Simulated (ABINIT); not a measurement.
# GdZn (Pm-3m) in ABINIT: single point with LDA

Aim: the single point of GdZn with LDA.

All numbers are computed with ABINIT 10.8.3 (patched build); they aren't measurements. Logs are shortened: lines on timing, memory, paths and dates and some standing lists are left out, and cuts for length are marked. The log counts tension as positive stress, the text compression.

## 1. The crystal as given

It takes space group Pm-3m (No. 221, cubic). The conventional cell has a = 3.618 Å, b = 3.618 Å, c = 3.618 Å, α = 90.00°, β = 90.00°, γ = 90.00°. Around Gd (site symmetry m-3m) lie 8 Zn at 3.13 Å. Zn (site symmetry m-3m) has 8 Gd at 3.13 Å as nearest neighbours.

## 2. Single point, LDA, collinear spin, ferromagnetic start

Contents of run.abi:

```
# Pseudopotentials
pp_dirpath "./"
pseudos "Gd.LDA_PW-JTH.xml, Zn.LDA_PW-JTH.xml"

# Structure
acell 3*1.0 Angstrom
rprim
     3.6180000000     0.0000000000     0.0000000000
     0.0000000000     3.6180000000     0.0000000000
     0.0000000000     0.0000000000     3.6180000000
ntypat 2
znucl 64 30
natom 2
typat 1 2
xcart
     0.0000000000     0.0000000000     0.0000000000
     3.4185145594     3.4185145594     3.4185145594

# Plane-wave basis
ecut 16.0
pawecutdg 32.0

# k points
kptopt 1
ngkpt 5 5 5
nshiftk 1
shiftk 0.0 0.0 0.0

# Exchange and correlation
ixc 7

# Bands and occupations
nband 24
occopt 3
tsmear 0.00183747

# Spin
nsppol 2
spinat
     0.0000000000     0.0000000000     7.0000000000
     0.0000000000     0.0000000000     0.0000000000

# SCF cycle
nstep 100
tolvrs 1.0e-9

# Output
iomode 3
prtwf 0
prtden 0
prteig 0
prtebands 0
enunit 1
prtvol 2
```

Potentials or basis: JTH PAW LDA v2.0.

On the command line:

```console
$ abinit run.abi > log 2>&1
```

run.abo:

```text
.Version 10.8.3 of ABINIT
 Symmetries : space group Pm -3 m (#221); Bravais cP (primitive cubic)
================================================================================
 Values of the parameters that define the memory need of the present run
     intxc =       0    ionmov =       0      iscf =      17    lmnmax =      32
     lnmax =       8     mgfft =      27  mpssoang =       4    mqgrid =    3001
     natom =       2  nloc_mem =       2    nspden =       2   nspinor =       1
    nsppol =       2      nsym =      48    n1xccc =       1    ntypat =       2
    occopt =       3   xclevel =       1
       mpw =         988          nfft =       19683          nkpt =          10
 PAW method is used; the additional fine FFT grid is defined by:
   mgfftf=        36    nfftf =     46656
================================================================================
================================================================================

--------------------------------------------------------------------------------
------------- Echo of variables that govern the present computation ------------
--------------------------------------------------------------------------------
 -outvars: echo values of preprocessed input variables --------
            acell      1.8897261259E+00  1.8897261259E+00  1.8897261259E+00 Bohr
              amu      1.57250000E+02  6.53900000E+01
             ecut      1.60000000E+01 Hartree
           enunit           1
              ixc           7
         kptrlatt        5    0    0      0    5    0      0    0    5
          kptrlen      3.41851456E+01
            natom           2
            nband          24
            ngfft          27      27      27
          ngfftdg          36      36      36
             nkpt          10
           nspden           2
           nsppol           2
            nstep         100
             nsym          48
           ntypat           2
           occopt           3
        pawecutdg      3.20000000E+01 Hartree
           prtden           0
        prtebands           0
           prteig           0
           prtvol           2
            prtwf           0
            rprim      3.6180000000E+00  0.0000000000E+00  0.0000000000E+00
                       0.0000000000E+00  3.6180000000E+00  0.0000000000E+00
                       0.0000000000E+00  0.0000000000E+00  3.6180000000E+00
          spgroup         221
           spinat      0.0000000000E+00  0.0000000000E+00  7.0000000000E+00
                       0.0000000000E+00  0.0000000000E+00  0.0000000000E+00
           tolvrs      1.00000000E-09
           tsmear      1.83747000E-03 Hartree
            typat      1  2
           useylm           1
           xangst      0.0000000000E+00  0.0000000000E+00  0.0000000000E+00
                       1.8090000000E+00  1.8090000000E+00  1.8090000000E+00
            xcart      0.0000000000E+00  0.0000000000E+00  0.0000000000E+00
                       3.4185145618E+00  3.4185145618E+00  3.4185145618E+00
             xred      0.0000000000E+00  0.0000000000E+00  0.0000000000E+00
                       5.0000000000E-01  5.0000000000E-01  5.0000000000E-01
            znucl       64.00000   30.00000

================================================================================

 chkinp: Checking input parameters for consistency.

================================================================================
== DATASET  1 ==================================================================

--- !DatasetInfo
iteration_state: {dtset: 1, }
dimensions: {natom: 2, nkpt: 10, mband: 24, nsppol: 2, nspinor: 1, nspden: 2, mpw: 988, }
cutoff_energies: {ecut:  16.0, pawecutdg:  32.0, }
electrons: {nelect:   3.00000000E+01, charge:   0.00000000E+00, occopt:   3.00000000E+00, tsmear:   1.83747000E-03, }
meta: {optdriver: 0, ionmov: 0, optcell: 0, iscf: 17, paral_kgb: 0, }
...

 Exchange-correlation functional for the present dataset will be:
  LDA: Perdew-Wang 92 LSD fit to Ceperley-Alder data - ixc=7
  J.P.Perdew and Y.Wang, PRB 45, 13244 (1992)

 Real(R)+Recip(G) space primitive vectors, cartesian coordinates (Bohr,Bohr^-1):
 R(1)=  6.8370291  0.0000000  0.0000000  G(1)=  0.1462624  0.0000000  0.0000000
 R(2)=  0.0000000  6.8370291  0.0000000  G(2)=  0.0000000  0.1462624  0.0000000
[... 278 lines left out ...]
 -37.04932  -15.01938  -15.01938  -15.01938   -2.12911   -2.12911   -1.96906   -1.96906
  -1.96906   -1.72350    5.43368    5.43368    5.53933    5.53933    5.53933    5.55797
   5.55797    5.55797    5.66549   10.25160   10.25160   10.32866   10.33810   10.33810
 kpt#   2, nband= 24, wtk=  0.04800, kpt=  0.2000  0.0000  0.0000 (reduced coord)
 -37.04025  -15.19795  -15.00433  -15.00433   -2.11145   -2.06500   -1.97587   -1.97587
  -1.96403   -1.10724    5.03080    5.45638    5.51827    5.56399    5.56399    5.58376
   5.58376    5.65923    5.67290    8.28053    8.28053    9.39885   10.40068   12.59043
 kpt#   3, nband= 24, wtk=  0.04800, kpt=  0.4000  0.0000  0.0000 (reduced coord)
 -37.02551  -15.47109  -14.97971  -14.97971   -2.08250   -1.98580   -1.98580   -1.96720
  -1.95564    0.50326    2.91038    5.46554    5.53421    5.59094    5.59094    5.64954
   5.68850    5.68850    5.92095    7.02816    7.02816   10.50619   11.06392   13.59534
 kpt#   4, nband= 24, wtk=  0.09600, kpt=  0.2000  0.2000  0.0000 (reduced coord)
 -37.03128  -15.18881  -15.16616  -14.98888   -2.08152   -2.02377   -2.01190   -1.99520
  -1.96331   -0.54201    4.92830    5.37566    5.50269    5.53608    5.58157    5.59855
   5.65761    5.67833    5.72315    7.18079    8.13497    9.60114   10.55271   11.34705
 kpt#   5, nband= 24, wtk=  0.19200, kpt=  0.4000  0.2000  0.0000 (reduced coord)
[... 8 lines left out ...]
 -37.02240  -15.17626  -15.14860  -15.14860   -2.01934   -2.01934   -2.01216   -1.99822
  -1.99822   -0.08018    5.24198    5.24198    5.28193    5.54978    5.54978    5.60146
   5.62876    5.86277    5.86277    6.70074    8.03000    8.03000   11.89129   12.62712
 kpt#   8, nband= 24, wtk=  0.19200, kpt=  0.4000  0.2000  0.2000 (reduced coord)
 -37.00799  -15.41788  -15.13139  -15.11999   -2.06706   -2.01137   -2.00732   -2.00345
  -1.92448    0.98521    3.76243    5.01764    5.50539    5.54446    5.57051    5.58914
   5.64650    5.72425    5.91074    7.19328    7.74024    8.71640   11.26958   12.08543
 kpt#   9, nband= 24, wtk=  0.19200, kpt=  0.4000  0.4000  0.2000 (reduced coord)
 -36.99382  -15.37918  -15.37252  -15.09576   -2.09268   -2.03434   -2.02593   -1.98229
  -1.86255    1.35901    4.22267    4.54265    5.44872    5.54093    5.56106    5.59584
   5.66902    5.74318    5.79957    7.09639    8.50873    9.26236    9.66632   12.27692
 kpt#  10, nband= 24, wtk=  0.06400, kpt=  0.4000  0.4000  0.4000 (reduced coord)
 -36.97981  -15.34449  -15.33822  -15.33822   -2.05580   -2.02398   -2.02398   -1.86275
  -1.86275    2.13886    3.71605    3.71605    5.06071    5.56777    5.57230    5.57230
   5.66777    5.70354    5.70354    6.90722    9.59379    9.85166    9.85166   13.54696
 Total charge density [el/Bohr^3]
)     Maximum=    1.9399E+00  at reduced coord.    0.5000    0.5000    0.5000
)Next maximum=    1.8725E+00  at reduced coord.    0.5000    0.5000    0.5278
)     Minimum=    1.3031E-02  at reduced coord.    0.5000    0.0000    0.0000
)Next minimum=    1.3031E-02  at reduced coord.    0.0000    0.5000    0.0000
   Integrated=    3.0000E+01
 Spin up density      [el/Bohr^3]
)     Maximum=    1.1781E+00  at reduced coord.    0.0000    0.0000    0.0000
)Next maximum=    1.1524E+00  at reduced coord.    0.0000    0.0000    0.9722
)     Minimum=    8.0603E-03  at reduced coord.    0.5000    0.2222    0.0000
)Next minimum=    8.0603E-03  at reduced coord.    0.2222    0.5000    0.0000
   Integrated=    1.8728E+01
 Spin down density    [el/Bohr^3]
)     Maximum=    9.6907E-01  at reduced coord.    0.5000    0.5000    0.5000
)Next maximum=    9.3537E-01  at reduced coord.    0.5000    0.5000    0.5278
)     Minimum=    4.5218E-03  at reduced coord.    0.5000    0.0000    0.0000
)Next minimum=    4.5218E-03  at reduced coord.    0.0000    0.5000    0.0000
   Integrated=    1.1272E+01
 Magnetization (spin up - spin down) [el/Bohr^3]
)     Maximum=    8.3694E-01  at reduced coord.    0.0000    0.0000    0.0000
)Next maximum=    8.1718E-01  at reduced coord.    0.0000    0.0000    0.9722
)     Minimum=    1.4339E-05  at reduced coord.    0.3889    0.3889    0.3889
)Next minimum=    1.4339E-05  at reduced coord.    0.6111    0.3889    0.3889
   Integrated=    7.4555E+00
 Relative magnetization (=zeta, between -1 and 1)
)     Maximum=    5.5088E-01  at reduced coord.    0.0000    0.0000    0.0000
)Next maximum=    5.4930E-01  at reduced coord.    0.0000    0.0000    0.9722
)     Minimum=    4.2450E-05  at reduced coord.    0.3889    0.3889    0.3889
)Next minimum=    4.2450E-05  at reduced coord.    0.6111    0.3889    0.3889

--- !EnergyTerms
iteration_state     : {dtset: 1, }
comment             : Components of total free energy in Hartree
kinetic             :  1.81759883432806E+01
hartree             :  4.07858079443015E+01
xc                  : -7.51244365005599E+00
Ewald energy        : -1.22442915570287E+02
psp_core            :  8.40009053598803E+00
local_psp           : -1.16455600827259E+02
PAW spherical_terms :  1.66222148609049E+00
internal            : -1.77386851737941E+02
'-kT*entropy'       : -7.99026372278946E-04
total_energy        : -1.77387650764314E+02
total_energy_eV     : -4.82696388021493E+03
...

--- !EnergyTermsDC
iteration_state     : {dtset: 1, }
comment             : '"Double-counting" decomposition of free energy'
band_energy         : -6.52173553743131E+00
Ewald energy        : -1.22442915570287E+02
psp_core            :  8.40009053598803E+00
xc_dc               : -3.86182827227374E+01
PAW spherical_terms : -1.82040092535616E+01
internal            : -1.77386852548030E+02
'-kT*entropy'       : -7.99026372278946E-04
total_energy_dc     : -1.77387651574402E+02
total_energy_dc_eV  : -4.82696390225855E+03
...

--- !EnergyTermsWithPAWCore
iteration_state     : {dtset: 1, }
comment             : 'Components of total free energy, including PAW core contributions'
Total energy        : -1.30574995790284E+04
Total energy DC     : -1.30574995798385E+04
Total energy (eV)   : -3.55312664451677E+05
Total energy DC (eV): -3.55312664473721E+05
...

 Cartesian components of stress tensor (hartree/bohr^3)
  sigma(1 1)=  2.17231834E-04  sigma(3 2)=  0.00000000E+00
  sigma(2 2)=  2.17231834E-04  sigma(3 1)=  0.00000000E+00
  sigma(3 3)=  2.17231834E-04  sigma(2 1)=  0.00000000E+00

-Cartesian components of stress tensor (GPa)         [Pressure= -6.3912E+00 GPa]
- sigma(1 1)=  6.39118121E+00  sigma(3 2)=  0.00000000E+00
- sigma(2 2)=  6.39118121E+00  sigma(3 1)=  0.00000000E+00
- sigma(3 3)=  6.39118121E+00  sigma(2 1)=  0.00000000E+00

== END DATASET(S) ==============================================================
================================================================================

 -outvars: echo values of variables after computation  --------
            acell      1.8897261259E+00  1.8897261259E+00  1.8897261259E+00 Bohr
           etotal     -1.7738765157E+02
            fcart     -0.0000000000E+00 -0.0000000000E+00 -0.0000000000E+00
                      -0.0000000000E+00 -0.0000000000E+00 -0.0000000000E+00
            rprim      3.6180000000E+00  0.0000000000E+00  0.0000000000E+00
                       0.0000000000E+00  3.6180000000E+00  0.0000000000E+00
                       0.0000000000E+00  0.0000000000E+00  3.6180000000E+00
           strten      2.1723183399E-04  2.1723183399E-04  2.1723183399E-04
                       0.0000000000E+00  0.0000000000E+00  0.0000000000E+00
           xangst      0.0000000000E+00  0.0000000000E+00  0.0000000000E+00
                       1.8090000000E+00  1.8090000000E+00  1.8090000000E+00
             xred      0.0000000000E+00  0.0000000000E+00  0.0000000000E+00
                       5.0000000000E-01  5.0000000000E-01  5.0000000000E-01
 Calculation completed.
```

Run time: 55 s. Hardware: 1 thread of AMD EPYC 7R43 (Zen 3), shared host; peak memory 0.1 GiB.

Results:

| Property | Result |
| --- | --- |
| Free energy | -4826.9639 eV |
| Band gap on the k mesh | none (metal or under the smearing width) |
| Net moment | 7.46 μB per cell |
| Site moments | Gd +7.07; Zn +0.02 μB |
| Valence electrons inside the program's atomic spheres | Gd 15.48; Zn 10.75 |

Levels at points of the mesh, in eV from the Fermi level:
Spin up:
| k point | band 15 | band 16 | band 17 | band 18 | band 19 | band 20 | band 21 | band 22 | band 23 | band 24 |
| --- | --- | --- | --- | --- | --- | --- | --- | --- | --- | --- |
| (0.00, 0.00, 0.00) | -4.36 | -4.36 | -4.32 | -0.44 | -0.44 | 4.15 | 4.15 | 4.15 | 4.72 | 4.72 |
Spin down:
```tsv
k point	band 7	band 8	band 9	band 10	band 11	band 12	band 13	band 14	band 15	band 16
(0.00, 0.00, 0.00)	-6.98	-6.98	-6.98	-6.74	0.42	0.42	0.52	0.52	0.52	0.54
```

Caveat: the cutoff is too short for stress, so the log's stress isn't used; spin-orbit coupling is left out, which moves the levels of the heavy elements; without U or exact exchange the f levels are misplaced, which can close gaps and shift moments and volumes. The state reached can hang on the start; a lower one may exist.
